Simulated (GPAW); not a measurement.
Fe3Ge:

```xyz
4
Lattice="0.0000 2.8756 2.8756 2.8756 0.0000 2.8756 2.8756 2.8756 0.0000" Properties=species:S:1:pos:R:3 pbc="T T T"
Ge    0.0000    0.0000    0.0000
Fe    4.3134    4.3134    4.3134
Fe    1.4378    1.4378    1.4378
Fe    2.8756    2.8756    2.8756
```

The cell comes from a database or a generator and needn't be the stable form of this composition.

```yaml
Program: GPAW 26.7.0
Task: relaxation of cell and atoms
Functional: PBEsol
Potentials_or_basis: PAW data sets generated in the run's folder for this functional
Cutoff: 600 eV
Basis: pw
k_mesh: 7 × 7 × 7
Occupations: fermi-dirac, width 0.05 eV
Spin: collinear spin, ferromagnetic start
Starting_moments: "[0.0, 3.0, 3.0, 3.0] μB"
```

At the start: pressure -9.0 GPa; volume 11.89 Å³/atom.

Question: Where does the relaxation end?

Answer: Over 5 steps the energy falls by 20.9 meV/atom and the volume is 11.30 Å³/atom (-5.0 %); space group Fm-3m (No. 225, to 0.05 Å); moment 5.13 μB per cell.

Step by step:
```tsv
step	energy change (eV)	largest force (eV/Å)	pressure (GPa)	volume (Å³)
1	0.0000	0.0000	-9.03	47.56
2	-0.0206	0.0000	-8.52	47.22
3	0.0507	0.0000	16.26	42.46
4	-0.0825	0.0000	-1.21	45.40
5	-0.0835	0.0000	-0.10	45.18
```

Final structure:
```
Ge Fe
1.0
     0.00000    2.82689    2.82689
     2.82689    0.00000    2.82689
     2.82689    2.82689    0.00000
Ge Fe
1 3
Direct
  0.00000 0.00000 0.00000
  0.75000 0.75000 0.75000
  0.25000 0.25000 0.25000
  0.50000 0.50000 0.50000
```

Caveat: each step starts from the last one's moments, so a moment once lost doesn't come back; the real-space grid changes only in steps as the cell moves.

The PBEsol cell relaxation behind this (4 atoms in its input) needed 5.6 min of wall time on one thread of Intel Xeon Platinum 8259CL (Skylake/Cascade Lake). The host was shared with other jobs, which can slow a run.
